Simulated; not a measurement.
**LuAs (Fm-3m): from strained cells to moduli**

```
Lu As
1.0
     0.00000    2.83819    2.83819
     2.83819    0.00000    2.83819
     2.83819    2.83819    0.00000
Lu As
1 1
Cartesian
  2.8382 2.8382 2.8382
  0.0000 0.0000 0.0000
```

Conventional cell: a = 5.676 Å, b = 5.676 Å, c = 5.676 Å, α = 90.00°, β = 90.00°, γ = 90.00°. Lu (atom 1) has 6 As at 2.84 Å as nearest neighbours. Around As (atom 2) lie 6 Lu at 2.84 Å.

Unless marked otherwise, the numbers come from r²SCAN, all-electron LAPW, scalar-relativistic. k mesh 12×12×12, strains of ±0.003, Fermi-Dirac smearing of 0.050 eV, basis error target 1 meV/atom. The cell was relaxed by PAW under this functional. This phase needn't be the one found at ambient conditions.

The cell is cubic and carries a residual pressure of -0.02 GPa at this level. Each strain component that symmetry leaves independent is applied at ±0.003 and ±0.006, the ions relax wherever a strain frees them, and the stress (tension positive, GPa) is read. Shears are engineering strains, γ = 2ε.

| strain | size | σxx | σyy | σzz | σyz | σxz | σxy |
| --- | --- | --- | --- | --- | --- | --- | --- |
| xx | -0.006 | -1.2455 | -0.1396 | -0.1396 | 0.0000 | 0.0000 | 0.0000 |
| xx | -0.003 | -0.6038 | -0.0619 | -0.0619 | 0.0000 | 0.0000 | 0.0000 |
| xx | +0.003 | 0.6138 | 0.0934 | 0.0934 | 0.0000 | 0.0000 | 0.0000 |
| xx | +0.006 | 1.1908 | 0.1709 | 0.1709 | 0.0000 | 0.0000 | 0.0000 |
| yz | -0.006 | 0.0170 | 0.0156 | 0.0156 | -0.2970 | 0.0000 | 0.0000 |
| yz | -0.003 | 0.0161 | 0.0158 | 0.0158 | -0.1484 | 0.0000 | 0.0000 |
| yz | +0.003 | 0.0161 | 0.0158 | 0.0158 | 0.1484 | 0.0000 | 0.0000 |
| yz | +0.006 | 0.0170 | 0.0156 | 0.0156 | 0.2970 | 0.0000 | 0.0000 |

The slope is [8(σ(+δ) − σ(−δ)) − (σ(+2δ) − σ(−2δ))]/(12δ), and the program imposes the crystal's symmetry on the matrix.

(1) What are the independent elastic constants?

(2) Do they meet the Born conditions?

(3) What moduli does a random aggregate of grains have?

(4) With the density of 9.075 g/cm³, how fast does sound travel, and what Debye temperature follows?

(5) How far do the constants move if PAW replaces LAPW in the same cell?

(6) What happens at 10 GPa (cell relaxed there)?

Results:

(1) C11 = 202.9, C12 = 25.9, C44 = 49.4 GPa.

(2) C11 − C12 = 177.0, C11 + 2C12 = 254.7 and C44 = 49.4 GPa must all be positive, so the crystal is elastically stable; that says nothing yet of its phonons.

(3) B = (C11 + 2C12)/3 = 84.9 GPa. G_V = (C11 − C12 + 3C44)/5 = 65.1 and G_R = 5(C11 − C12)C44/(4C44 + 3(C11 − C12)) = 60.0, so G_H = 62.5 GPa. Then E = 9BG/(3B + G) = 150.6 GPa, ν = (3B − 2G)/(6B + 2G) = 0.204 and B/G = 1.36, on the brittle side of Pugh's 1.75 (a rule of thumb).

(4) 

| direction | slow (m/s) | middle (m/s) | fast (m/s) |
| --- | --- | --- | --- |
| [100] | 2334 | 2334 | 4728 |
| [110] | 2334 | 3123 | 4249 |
| [111] | 2884 | 2884 | 4076 |

The mean of v⁻³ over directions and branches gives v_m = 2875 m/s and θ_D = (ħ/k_B) v_m (6π²n)^(1/3) = 302 K, n being atoms per volume. Young's modulus spans 124 to 197 GPa over directions, and the universal anisotropy index is 0.42.

(5) 

| constant | LAPW (GPa) | PAW (GPa) | difference |
| --- | --- | --- | --- |
| C11 | 202.9 | 203.0 | 0.1 |
| C12 | 25.9 | 26.0 | 0.1 |
| C44 | 49.4 | 49.4 | 0.0 |

(6) The volume falls to 0.9071 of its value, and C11 = 299.9, C12 = 32.6, C44 = 52.3 GPa (slopes of the stress), in this structure whether or not another phase takes over.

Known limits: responses of metals move with mesh and smearing; the frozen-core PAW files of the compared runs were fitted under PBE, their cores solved anew for this functional.

Cost: 3 timed runs behind this (r2SCAN elastic-constant; inputs of 2 atoms) took 82 s to 4.8 min of wall time each, on one thread of AMD EPYC 9R45 (Zen 5). Launch command: `dft run input.yaml --threads 1 --pin off --max-ram 2560MiB --backend cpu --events-out ev --progress --plain --runs-dir out`. The hosts were shared, and the program was a development build.
